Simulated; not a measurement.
Input of a run:

The input input.yaml:

```yaml
crystal:
  lattice:
    - [0.0, 3.08, 3.08]
    - [3.08, 0.0, 3.08]
    - [3.08, 3.08, 0.0]
  atoms:
    - { symbol: Te, position: [0.5, 0.5, 0.5] }
    - { symbol: In, position: [0.0, 0.0, 0.0] }
kpoints:
  mp_grid: { grid: [8, 8, 8] }
scf:
  occupations: { method: gaussian, width: 0.012 }
hamiltonian:
  xc: pbe
  pseudopotentials: { kind: all_electron, lapw: { basis_error: 0.001 } }
output:
  forces: true
  stress: true
  eigenvalues: true
```

Potentials or basis: all-electron LAPW, scalar-relativistic.

Launch:

```bash
$ dft run input.yaml --threads 1 --pin off --max-ram 3072MiB --backend cpu --events-out ev --progress --plain --runs-dir out
```

Task: What does it give for the pressure?

Result: 3.1 GPa.

Task: Predict the band gap on the k mesh.

Result: None (metal or under the smearing width).

Spin-orbit coupling is left out, which matters for the levels of Te.

Run time: the PBE single point behind this (2 atoms in its input) needed 9.3 s on one thread of Arm Neoverse V1, with a peak memory of 0.31 GiB. The host was shared, so the time is rough. The program was a development build.
